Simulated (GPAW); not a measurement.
# MgB2 (P6/mmm) in GPAW: further runs

Aim: see how the results for MgB2 move with the level of theory and the settings. Levels: LDA, PBEsol. Tasks: single point, relaxation of cell and atoms.

All numbers are computed with GPAW 26.7.0; they aren't measurements. Logs are shortened: lines on timing, memory, paths and dates and some standing lists are left out, and cuts for length are marked. The log counts tension as positive stress, the text compression.

## 1. The crystal as given

The structure is hexagonal, space group P6/mmm (No. 191). Conventional cell: a = 3.085 Å, b = 3.085 Å, c = 3.523 Å, α = 90.00°, β = 90.00°, γ = 120.00°. Around Mg (site symmetry 6/mmm) lie 12 B at 2.51 Å. B (site symmetry -6m2) is surrounded by 3 B at 1.78 Å.

## 2. Single point, LDA

Input file run.py:

```python
from ase.dft.bandgap import bandgap
from ase.io import write
from ase.spacegroup import crystal
from ase.units import GPa
from gpaw import GPAW, PW

# Mg 1a
# B 2d
atoms = crystal(['Mg', 'B'],
                basis=[[0.0, 0.0, 0.0],
                       [0.6666666667, 0.3333333333, 0.5]],
                spacegroup=191, setting=1,  # P6/mmm
                cellpar=[3.085, 3.085, 3.523, 90.0, 90.0, 120.0],
                primitive_cell=True)

calc = GPAW(mode=PW(650),
            xc='LDA',
            kpts={'size': (8, 8, 6), 'gamma': True},
            occupations={'name': 'fermi-dirac', 'width': 0.05},
            setups={'Mg': '2'},
            nbands=-9,
            maxiter=120,
            txt='gpaw.txt')
atoms.calc = calc
energy = atoms.get_potential_energy()
forces = atoms.get_forces()
stress = atoms.get_stress()
calc.write('gs.gpw')
write('result.traj', atoms)
print(f'Energy: {energy:.6f} eV')
print('Forces (eV/A):')
print(forces.round(4))
print('Stress (GPa):', (stress / GPa).round(3))
print('Fermi level:', round(calc.get_fermi_level(), 4), 'eV')
print(f'Gap: {bandgap(calc)[0]:.4f} eV, direct: {bandgap(calc, direct=True)[0]:.4f} eV')
```

Potentials or basis: the program's PAW data sets (release 1.2.1) made for this functional, other valence, pw.

Started as:

```console
OMP_NUM_THREADS=1 python run.py
```

gpaw.txt:

```text
__  _  _
 | _ |_)|_||  |
 |__||  | ||/\| - 26.7.0

Input parameters:
  mode=PW(ecut=650.0),
  kpts=MonkhorstPack(size=(8, 8, 6), gamma=True),
  maxiter=120,
  nbands=-9,
  occupations=Occupations(name='fermi-dirac', width=0.05),
  setups={'Mg': '2'},
  xc=XC(name='LDA')

Diagonalizing LCAO Hamiltonian
Converting LCAO to pw mode

         B  B

       Mg

Atoms  # Å, Bohr magnetons
|   | symbol |         x |        y |        z |    initial magnetic moments |
|---|--------|-----------|----------|----------|-----------------------------|
| 0 |     Mg |  0.000000 | 0.000000 | 0.000000 | ( 0.0000,  0.0000,  0.0000) |
| 1 |      B |  1.542500 | 0.890563 | 1.761500 | ( 0.0000,  0.0000,  0.0000) |
| 2 |      B | -0.000000 | 1.781126 | 1.761500 | ( 0.0000,  0.0000,  0.0000) |

Unit cell  # Å
| periodic |         x |        y |        z |  lengths |     angles |
|----------|-----------|----------|----------|----------|------------|
|      yes |  3.085000 | 0.000000 | 0.000000 | 3.085000 |  90.000000 |
|      yes | -1.542500 | 2.671688 | 0.000000 | 3.085000 |  90.000000 |
|      yes |  0.000000 | 0.000000 | 3.523000 | 3.523000 | 120.000000 |

Number of symmetries: 24
Symmetry operations  # r_c * U_cc + t_c -> r_c
|    | kind |            matrix            |
|----|------|------------------------------|
|  0 |  σ   |  1, 1, 0,  0,-1, 0,  0, 0, 1 |
|  1 |  C2  |  1, 1, 0,  0,-1, 0,  0, 0,-1 |
|  2 |  C6  |  1, 1, 0, -1, 0, 0,  0, 0, 1 |
|  3 |  S6  |  1, 1, 0, -1, 0, 0,  0, 0,-1 |
|  4 |  E   |  1, 0, 0,  0, 1, 0,  0, 0, 1 |
|  5 |  σ   |  1, 0, 0,  0, 1, 0,  0, 0,-1 |
|  6 |  σ   |  1, 0, 0, -1,-1, 0,  0, 0, 1 |
|  7 |  C2  |  1, 0, 0, -1,-1, 0,  0, 0,-1 |
|  8 |  σ   |  0, 1, 0,  1, 0, 0,  0, 0, 1 |
|  9 |  C2  |  0, 1, 0,  1, 0, 0,  0, 0,-1 |
| 10 |  C3  |  0, 1, 0, -1,-1, 0,  0, 0, 1 |
| 11 |  S3  |  0, 1, 0, -1,-1, 0,  0, 0,-1 |
| 12 |  C6  |  0,-1, 0,  1, 1, 0,  0, 0, 1 |
| 13 |  S6  |  0,-1, 0,  1, 1, 0,  0, 0,-1 |
| 14 |  σ   |  0,-1, 0, -1, 0, 0,  0, 0, 1 |
| 15 |  C2  |  0,-1, 0, -1, 0, 0,  0, 0,-1 |
| 16 |  σ   | -1, 0, 0,  1, 1, 0,  0, 0, 1 |
| 17 |  C2  | -1, 0, 0,  1, 1, 0,  0, 0,-1 |
| 18 |  C2  | -1, 0, 0,  0,-1, 0,  0, 0, 1 |
| 19 |  i   | -1, 0, 0,  0,-1, 0,  0, 0,-1 |
| 20 |  C3  | -1,-1, 0,  1, 0, 0,  0, 0, 1 |
| 21 |  S3  | -1,-1, 0,  1, 0, 0,  0, 0,-1 |
| 22 |  σ   | -1,-1, 0,  0, 1, 0,  0, 0, 1 |
| 23 |  C2  | -1,-1, 0,  0, 1, 0,  0, 0,-1 |

BZ-sampling:
  Number of BZ points: 384
  Number of IBZ points: 40

  Monkhorst-Pack size: [8, 8, 6]
  Monkhorst-Pack shift: [0.0625, 0.0625, 0.08333333333333333]

K-points  # in reciprocal-cell coordinates
|     |                                coordinates |     weight |
|-----|--------------------------------------------|------------|
|   0 | (  0.00000000,   0.00000000,   0.00000000) | 0.00260417 |
|   1 | (  0.00000000,   0.00000000,   0.16666667) | 0.00520833 |
|   2 | (  0.00000000,   0.00000000,   0.33333333) | 0.00520833 |
|   3 | (  0.00000000,   0.00000000,   0.50000000) | 0.00260417 |
|   4 | (  0.12500000,   0.00000000,   0.00000000) | 0.01562500 |
|   5 | (  0.12500000,   0.00000000,   0.16666667) | 0.03125000 |
|   6 | (  0.12500000,   0.00000000,   0.33333333) | 0.03125000 |
|   7 | (  0.12500000,   0.00000000,   0.50000000) | 0.01562500 |
|   8 | (  0.25000000,  -0.12500000,   0.00000000) | 0.01562500 |
|   9 | (  0.25000000,  -0.12500000,   0.16666667) | 0.03125000 |
| ... |                                            |            |
|  39 | (  0.50000000,   0.50000000,   0.50000000) | 0.00781250 |

Plane wave coefficients: 1107
Cutoff: 650.0 eV

Spin-components: 1 (collinear spins)
Bands:           13
Projectors:      13
Spin-degeneracy: 2
Datatype:        complex128

Parallelization:
  kpt:    1
  domain: 1
  band:   1

Density:
  Valence electrons: 8.0
  Components: 1
  Grid points: [20 20 21]
  Charge: 0.0  # |e|

Potential:
  Grid points: [20 20 21]

species:
  Mg:
    name:    Magnesium
    Z:       12.0
    valence: 2
    core:    10
    charge:  0.0  # [|e|]
    compensation charges:
      type: gauss
      rc: 0.32  # [Å]
      lmax: 2
    cutoffs:
      filter: 1.86  # [Å]
      core: 2.86  # [Å]
    projectors
    | kind |    occ | energy [eV] | rcut [Å] |
    |------|--------|-------------|----------|
    |   3s |  2.000 |      -4.782 |    1.005 |
    |   3p |  0.000 |      -1.374 |    1.058 |
    |    s |        |      22.430 |    1.005 |

    Using partial waves for Mg as LCAO basis

  B:
    name:    Boron
    Z:       5.0
    valence: 3
    core:    2
    charge:  0.0  # [|e|]
    compensation charges:
      type: gauss
      rc: 0.20  # [Å]
      lmax: 2
    cutoffs:
      filter: 1.14  # [Å]
      core: 1.42  # [Å]
    projectors
    | kind |    occ | energy [eV] | rcut [Å] |
    |------|--------|-------------|----------|
    |   2s |  2.000 |      -9.383 |    0.635 |
    |   2p |  1.000 |      -3.714 |    0.635 |
    |    s |        |      17.828 |    0.635 |
    |    p |        |      23.498 |    0.635 |
    |    d |        |       0.000 |    0.635 |

    Using partial waves for B as LCAO basis

Reference energy: -6752.458584  # eV

eigensolver:
  PPCG
  Converge bands: occupied
  niter=2

density mixing:
  MSR1-Mixer
  Pratt-step length: 0.05
  Maximum mixing coefficient: 0.75
  Old densities: 10
  SVD Regularization: 0.005
  Good broyden scale: 1.0
  Trust region scale: 1.0
  Backstep threshold: 4.0
  History deletion threshold: 6.0
  Fourier metric: weight=20.0, sigma=0.015

occupation numbers:
  Fermi-Dirac:
    width: 0.0500  # eV

poisson solver:
  ecut: 5200.0  # eV

xc functional:
  name: None

convergence criteria:
- Maximum [total energy] change in last 3 cyles: 0.0005 eV / valence electron
- Maximum integral of absolute [dens]ity change: 0.0001 electrons / valence electron
- Maximum integral of absolute [eigenst]ate change: 4e-08 eV^2 / valence electron
maximum number of iterations: 120

SCF iterations
|iter     | |      energy | eigst |  dens |
|---------|-|-------------|-------|-------|
|iter:   1| |  -18.691404 | -0.14 |       |
|iter:   2| |  -18.382761 | -2.27 | -0.62 |
|iter:   3| |  -16.998081 | -1.36 | -0.66 |
|iter:   4| |  -16.993603 | -3.60 | -1.48 |
|iter:   5| |  -16.993468 | -4.06 | -1.81 |
|iter:   6| |  -16.993344c| -5.05 | -2.55 |
|iter:   7| |  -16.993327c| -6.04 | -3.00 |
|iter:   8| |  -16.993326c| -7.81c| -3.78 |
|iter:   9| |  -16.993326c| -8.51c| -4.73c|

Converged in 9 steps
Energy contributions relative to reference atoms: (reference = -6752.458584)

Energy contributions:
  Kinetic:          12.399699
  Coulomb:          -8.194495
  Zero:              0.044501
  External:          0.000000
  Xc:              -21.238022
  Entropy:          -0.010020
  Spinorbit:         0.000000
  ----------------------------
  Free energy:     -16.998336
  Extrapolated:    -16.993326

dipole moment: (-2.238388, -3.877002, -5.112377)  # |e|*Ang

Fermi level: 7.057
Eigenvalues  # (at kpt = [0.000, 0.000, 0.000])
| band index |      eig [eV] | occ [0-2] |
|------------|---------------|-----------|
|          0 |        -5.276 |     2.000 |
|          1 |         4.076 |     2.000 |
|          2 |         7.420 |     0.001 |
|          3 |         7.420 |     0.001 |
|          4 |         8.745 |     0.000 |
|          5 |        13.284 |     0.000 |
|          6 |        13.284 |     0.000 |
|          7 |        15.242 |     0.000 |
|          8 |        16.840 |     0.000 |
|          9 |        19.823 |     0.000 |
|        ... |               |           |
|         12 |        25.248 |     0.000 |

No gap
No difference between direct/indirect transitions

Forces  # eV/Ang
|        x |        y |       z |
|----------|----------|---------|
|  0.00000 |  0.00000 | 0.00000 |  # Mg   0
|  0.00000 |  0.00000 | 0.00000 |  # B    1
| -0.00000 | -0.00000 | 0.00000 |  # B    2

Stress tensor  # eV/Ang^3
|         x |         y |        z |
|-----------|-----------|----------|
|  0.039583 | -0.000000 | 0.000000 |
| -0.000000 |  0.039583 | 0.000000 |
|  0.000000 |  0.000000 | 0.036920 |

# Writing to gs.gpw (mode='')
```

Wall time 10 s (1 thread of AMD EPYC 7R43 (Zen 3), shared host); peak memory 0.14 GiB.

Results:

| Item | Value |
| --- | --- |
| Free energy | -16.9983 eV |
| Pressure | -6.2 GPa |
| Band gap on the k mesh | none (metal or under the smearing width) |

Stress tensor (GPa, compression positive):
```
-6.34  0.00  0.00
 0.00 -6.34  0.00
 0.00  0.00 -5.92
```

Caveat: the cutoff is short for stress and forces, so pressures can be off by a GPa or more.

## 3. Relaxation of cell and atoms, PBEsol

Input file run.py:

```python
from ase import Atoms
from ase.filters import FrechetCellFilter
from ase.io import write
from ase.optimize import BFGS
from gpaw import GPAW, PW, setup_paths

setup_paths.insert(0, '.')

atoms = Atoms(['Mg', 'B', 'B'],
              cell=[[3.085, 0.0, 0.0],
                    [-1.5425, 2.6716883707, 0.0],
                    [0.0, 0.0, 3.523]],
              scaled_positions=[[0.0, 0.0, 0.0],
                                [0.6666666667, 0.3333333333, 0.5],
                                [0.3333333333, 0.6666666667, 0.5]],
              pbc=True)

calc = GPAW(mode=PW(800),
            xc='PBEsol',
            kpts={'size': (7, 7, 6), 'gamma': True},
            occupations={'name': 'fermi-dirac', 'width': 0.05},
            nbands=17,
            convergence={'density': 1e-05, 'forces': 0.0001},
            maxiter=150,
            txt='gpaw.txt')
atoms.calc = calc
opt = BFGS(FrechetCellFilter(atoms), trajectory='relax.traj', logfile='-')
done = opt.run(fmax=0.02, steps=60)
calc.write('gs.gpw')
write('result.traj', atoms)
print('Converged:', done)
print('Cell:', atoms.cell.cellpar().round(4))
print('Volume:', round(atoms.get_volume(), 4))
print(atoms.get_scaled_positions().round(5))
```

Potentials or basis: PAW data sets generated in the run's folder for this functional, pw.

Started as:

```console
gpaw-setup -f PBEsol B Mg
OMP_NUM_THREADS=1 python run.py
```

It took 69 s on 1 thread of Intel Xeon Platinum 8175M at 2.50GHz (Skylake/Cascade Lake), shared host; peak memory 0.17 GiB.

Results (log left out):

- Free energy: -16.4378 eV
- Relaxed volume: 9.48 Å³/atom
- Relaxed cell: a = 3.059 Å, b = 3.059 Å, c = 3.510 Å, α = 90.00°, β = 90.00°, γ = 120.00°
- Space group after relaxing (to 0.05 Å): P6/mmm (No. 191)
- Energy gained by relaxing: 2.1 meV/atom
- Ionic steps: 3
- Pressure after relaxing: 0.0 GPa
- Band gap on the k mesh: none (metal or under the smearing width)

Stress tensor (GPa, compression positive):
```
 0.10  0.00  0.00
 0.00  0.10  0.00
 0.00  0.00 -0.08
```

Step by step:
```csv
step,energy change (eV),largest force (eV/Å),pressure (GPa),volume (Å³)
1,0.0000,0.0000,-3.27,29.04
2,-0.0016,0.0000,-2.83,28.96
3,-0.0062,0.0000,0.04,28.44
```

Final structure:
```
Mg B
1.0
     3.05892    0.00000    0.00000
    -1.52946    2.64910    0.00000
     0.00000    0.00000    3.51015
Mg B
1 2
Direct
  0.00000 0.00000 0.00000
  0.66667 0.33333 0.50000
  0.33333 0.66667 0.50000
```

Levels at points of the mesh, in eV from the Fermi level:
```csv
k point,band 5,band 6,band 7,band 8,band 9,band 10,band 11,band 12
"(0.00, 0.00, 0.00)",-12.39,-2.88,0.53,0.53,1.75,6.54,6.54,8.55
"(0.00, 0.00, 0.50)",-11.09,-7.39,0.91,0.91,6.86,6.86,8.27,10.14
```

Caveat: the real-space grid changes only in steps as the cell moves.

## 4. Relaxation of cell and atoms, PBEsol, target pressure 2 GPa, at which the enthalpy is minimised

Changes to run.py since step 3:

```diff
@@ -4,2 +4,3 @@
 from ase.optimize import BFGS
+from ase.units import GPa
 from gpaw import GPAW, PW, setup_paths
@@ -26,3 +27,3 @@
 atoms.calc = calc
-opt = BFGS(FrechetCellFilter(atoms), trajectory='relax.traj', logfile='-')
+opt = BFGS(FrechetCellFilter(atoms, scalar_pressure=2 * GPa), trajectory='relax.traj', logfile='-')
 done = opt.run(fmax=0.02, steps=60)
```

Potentials or basis: PAW data sets generated in the run's folder for this functional, pw.

Started as:

```console
gpaw-setup -f PBEsol B Mg
OMP_NUM_THREADS=1 python run.py
```

gpaw.txt:

```text
__  _  _
 | _ |_)|_||  |
 |__||  | ||/\| - 26.7.0

Input parameters:
  mode=PW(ecut=800.0),
  convergence={'density': 1e-05, 'forces': 0.0001},
  kpts=MonkhorstPack(size=(7, 7, 6), gamma=True),
  maxiter=150,
  nbands=17,
  occupations=Occupations(name='fermi-dirac', width=0.05),
  xc=XC(name='PBEsol')

Diagonalizing LCAO Hamiltonian
Converting LCAO to pw mode

         B  B

       Mg

Atoms  # Å, Bohr magnetons
|   | symbol |         x |        y |        z |    initial magnetic moments |
|---|--------|-----------|----------|----------|-----------------------------|
| 0 |     Mg |  0.000000 | 0.000000 | 0.000000 | ( 0.0000,  0.0000,  0.0000) |
| 1 |      B |  1.542500 | 0.890563 | 1.761500 | ( 0.0000,  0.0000,  0.0000) |
| 2 |      B | -0.000000 | 1.781126 | 1.761500 | ( 0.0000,  0.0000,  0.0000) |

Unit cell  # Å
| periodic |         x |        y |        z |  lengths |     angles |
|----------|-----------|----------|----------|----------|------------|
|      yes |  3.085000 | 0.000000 | 0.000000 | 3.085000 |  90.000000 |
|      yes | -1.542500 | 2.671688 | 0.000000 | 3.085000 |  90.000000 |
|      yes |  0.000000 | 0.000000 | 3.523000 | 3.523000 | 120.000000 |

Number of symmetries: 24
Symmetry operations  # r_c * U_cc + t_c -> r_c
|    | kind |            matrix            |
|----|------|------------------------------|
|  0 |  σ   |  1, 1, 0,  0,-1, 0,  0, 0, 1 |
|  1 |  C2  |  1, 1, 0,  0,-1, 0,  0, 0,-1 |
|  2 |  C6  |  1, 1, 0, -1, 0, 0,  0, 0, 1 |
|  3 |  S6  |  1, 1, 0, -1, 0, 0,  0, 0,-1 |
|  4 |  E   |  1, 0, 0,  0, 1, 0,  0, 0, 1 |
|  5 |  σ   |  1, 0, 0,  0, 1, 0,  0, 0,-1 |
|  6 |  σ   |  1, 0, 0, -1,-1, 0,  0, 0, 1 |
|  7 |  C2  |  1, 0, 0, -1,-1, 0,  0, 0,-1 |
|  8 |  σ   |  0, 1, 0,  1, 0, 0,  0, 0, 1 |
[... 200 lines left out ...]
No gap
No difference between direct/indirect transitions

Stress tensor  # eV/Ang^3
|        x |        y |        z |
|----------|----------|----------|
| 0.025196 | 0.000000 | 0.000000 |
| 0.000000 | 0.025196 | 0.000000 |
| 0.000000 | 0.000000 | 0.010770 |

Forces  # eV/Ang
|        x |       y |       z |
|----------|---------|---------|
|  0.00000 | 0.00000 | 0.00000 |  # Mg   0
| -0.00000 | 0.00000 | 0.00000 |  # B    1
|  0.00000 | 0.00000 | 0.00000 |  # B    2

Interpolating wave functions to new cell

         B  B

       Mg

Atoms  # Å, Bohr magnetons
|   | symbol |         x |        y |        z |    initial magnetic moments |
|---|--------|-----------|----------|----------|-----------------------------|
| 0 |     Mg |  0.000000 | 0.000000 | 0.000000 | ( 0.0000,  0.0000,  0.0000) |
| 1 |      B |  1.539824 | 0.889018 | 1.759613 | ( 0.0000,  0.0000,  0.0000) |
| 2 |      B | -0.000000 | 1.778035 | 1.759613 | ( 0.0000,  0.0000,  0.0000) |

Unit cell  # Å
| periodic |         x |         y |        z |  lengths |     angles |
|----------|-----------|-----------|----------|----------|------------|
|      yes |  3.079647 | -0.000000 | 0.000000 | 3.079647 |  90.000000 |
|      yes | -1.539824 |  2.667053 | 0.000000 | 3.079647 |  90.000000 |
|      yes |  0.000000 |  0.000000 | 3.519226 | 3.519226 | 120.000000 |

Number of symmetries: 24
Symmetry operations  # r_c * U_cc + t_c -> r_c
|    | kind |            matrix            |
|----|------|------------------------------|
|  0 |  σ   |  1, 1, 0,  0,-1, 0,  0, 0, 1 |
|  1 |  C2  |  1, 1, 0,  0,-1, 0,  0, 0,-1 |
|  2 |  C6  |  1, 1, 0, -1, 0, 0,  0, 0, 1 |
|  3 |  S6  |  1, 1, 0, -1, 0, 0,  0, 0,-1 |
|  4 |  E   |  1, 0, 0,  0, 1, 0,  0, 0, 1 |
|  5 |  σ   |  1, 0, 0,  0, 1, 0,  0, 0,-1 |
|  6 |  σ   |  1, 0, 0, -1,-1, 0,  0, 0, 1 |
|  7 |  C2  |  1, 0, 0, -1,-1, 0,  0, 0,-1 |
|  8 |  σ   |  0, 1, 0,  1, 0, 0,  0, 0, 1 |
[... 197 lines left out ...]
No gap
No difference between direct/indirect transitions

Stress tensor  # eV/Ang^3
|         x |         y |        z |
|-----------|-----------|----------|
|  0.020013 | -0.000000 | 0.000000 |
| -0.000000 |  0.020013 | 0.000000 |
|  0.000000 |  0.000000 | 0.008205 |

Forces  # eV/Ang
|        x |        y |       z |
|----------|----------|---------|
| -0.00000 |  0.00000 | 0.00000 |  # Mg   0
| -0.00000 |  0.00000 | 0.00000 |  # B    1
|  0.00000 | -0.00000 | 0.00000 |  # B    2
[... 728 lines left out ...]
Stress tensor  # eV/Ang^3
|         x |         y |         z |
|-----------|-----------|-----------|
| -0.012534 |  0.000000 |  0.000000 |
|  0.000000 | -0.012534 |  0.000000 |
|  0.000000 |  0.000000 | -0.009199 |

Forces  # eV/Ang
|        x |        y |        z |
|----------|----------|----------|
|  0.00000 | -0.00000 |  0.00000 |  # Mg   0
|  0.00000 |  0.00000 |  0.00000 |  # B    1
| -0.00000 |  0.00000 | -0.00000 |  # B    2

Interpolating wave functions to new cell
[... 232 lines left out ...]
Stress tensor  # eV/Ang^3
|         x |         y |         z |
|-----------|-----------|-----------|
| -0.011647 |  0.000000 |  0.000000 |
|  0.000000 | -0.011647 |  0.000000 |
|  0.000000 |  0.000000 | -0.010557 |

Forces  # eV/Ang
|       x |       y |       z |
|---------|---------|---------|
| 0.00000 | 0.00000 | 0.00000 |  # Mg   0
| 0.00000 | 0.00000 | 0.00000 |  # B    1
| 0.00000 | 0.00000 | 0.00000 |  # B    2

# Writing to gs.gpw (mode='')
```

stdout:

```text
Step          Energy          fmax
BFGS:    0      -16.069399        0.364700
BFGS:    1      -16.073445        0.313107
BFGS:    2      -16.084373        0.032352
BFGS:    3      -16.084424        0.034247
BFGS:    4      -16.084492        0.030785
BFGS:    5      -16.084545        0.018047
Converged: True
Cell: [  3.0496   3.0496   3.4905  90.      90.     120.    ]
Volume: 28.1135
[[0.      0.      0.     ]
 [0.66667 0.33333 0.5    ]
 [0.33333 0.66667 0.5    ]]
```

Run time: 1.8 min. Hardware: 1 thread of Intel Xeon Platinum 8175M at 2.50GHz (Skylake/Cascade Lake), shared host; peak memory 0.24 GiB.

What came out:

```yaml
Free_energy: -16.4355 eV
Relaxed_volume: 9.37 Å³/atom
Relaxed_cell: a = 3.050 Å, b = 3.050 Å, c = 3.491 Å, α = 90.00°, β = 90.00°, γ = 120.00°
Space_group_after_relaxing_to_0.05_Å: P6/mmm (No. 191)
Energy_change_on_relaxing_the_enthalpy_is_what_falls: -1.3 meV/atom
Ionic_steps: 6
Pressure_after_relaxing: 1.8 GPa
Band_gap_on_the_k_mesh: none (metal or under the smearing width)
```

Step by step:
| step | energy change (eV) | largest force (eV/Å) | pressure (GPa) | volume (Å³) |
| --- | --- | --- | --- | --- |
| 1 | 0.0000 | 0.0000 | -3.27 | 29.04 |
| 2 | -0.0024 | 0.0000 | -2.58 | 28.91 |
| 3 | -0.0035 | 0.0000 | 2.06 | 28.09 |
| 4 | -0.0038 | 0.0000 | 1.93 | 28.11 |
| 5 | -0.0039 | 0.0000 | 1.83 | 28.12 |
| 6 | -0.0039 | 0.0000 | 1.81 | 28.11 |

Final structure:
```
Mg B
1.0
     3.04962    0.00000    0.00000
    -1.52481    2.64105    0.00000
     0.00000    0.00000    3.49054
Mg B
1 2
Cartesian
  0.0000 0.0000 0.0000
  1.5248 0.8803 1.7453
  0.0000 1.7607 1.7453
```

Levels at points of the mesh, in eV from the Fermi level:
```csv
k point,band 4,band 5,band 6,band 7,band 8,band 9,band 10,band 11,band 12,band 13
"(0.00, 0.00, 0.00)",-41.63,-12.45,-2.88,0.53,0.53,1.83,6.57,6.57,8.64,10.38
"(0.00, 0.00, 0.50)",-41.64,-11.13,-7.44,0.92,0.92,6.88,6.88,8.31,10.31,10.55
```

Caveat: the real-space grid changes only in steps as the cell moves.

(Part 1 of 2 ends here.)
